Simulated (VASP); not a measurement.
Runs of VASP 6.6.1 on ScF3. Symmetry: Pm-3m, No. 221, cubic system. Conventional cell: a = 4.012 Å, b = 4.012 Å, c = 4.012 Å, α = 90.00°, β = 90.00°, γ = 90.00°. Sc (site symmetry m-3m) is surrounded by 6 F at 2.01 Å. F (site symmetry 4/mmm) is surrounded by 2 Sc at 2.01 Å. 

```csv
task,level,smearing,gap on the mesh (eV),pressure (GPa)
single point,PBE,gaussian 0.011 eV,6.35,4.2
band structure,AM05,fermi-dirac 0.05 eV,6.30,(a)
band structure,BLYP,fermi-dirac 0.05 eV,6.35,(b)
single point,PBE,gaussian 0.012 eV,6.35,4.2
band structure,r2SCAN,fermi-dirac 0.05 eV,7.12,2.4
band structure,PW91,fermi-dirac 0.05 eV,6.34,3.9
band structure,SCAN,fermi-dirac 0.05 eV,7.13,1.2
band structure,TPSS,fermi-dirac 0.05 eV,(c),(d)
```

Alike in all rows: potentials or basis VASP PAW PBE potentials, release 64 (Sc_sv, F); no spin polarisation; cell as given; k mesh 7 × 7 × 7; cutoff (eV) 520.

Task: Fill in the values left out.

Result: (a) 1.8; (b) 5.9; (c) 6.63; (d) 3.5.

Caveats: the PAW data sets were made with another functional, which shifts forces and pressure a little (some runs); an odd mesh through Γ misses points on the zone boundary, where band edges often lie (some runs).

Time and hardware: 8 timed runs behind this (inputs of 4 atoms) took 11 s to 3.1 min of wall time each (median 50 s), on one MPI rank of Intel Xeon 6975P-C (Granite Rapids). Among them: PBE single point (2 runs), 11 to 19 s each; r2SCAN band structure, 3.1 min. Each time covers all that its run computed. The hosts were shared with other jobs, which can slow a run.
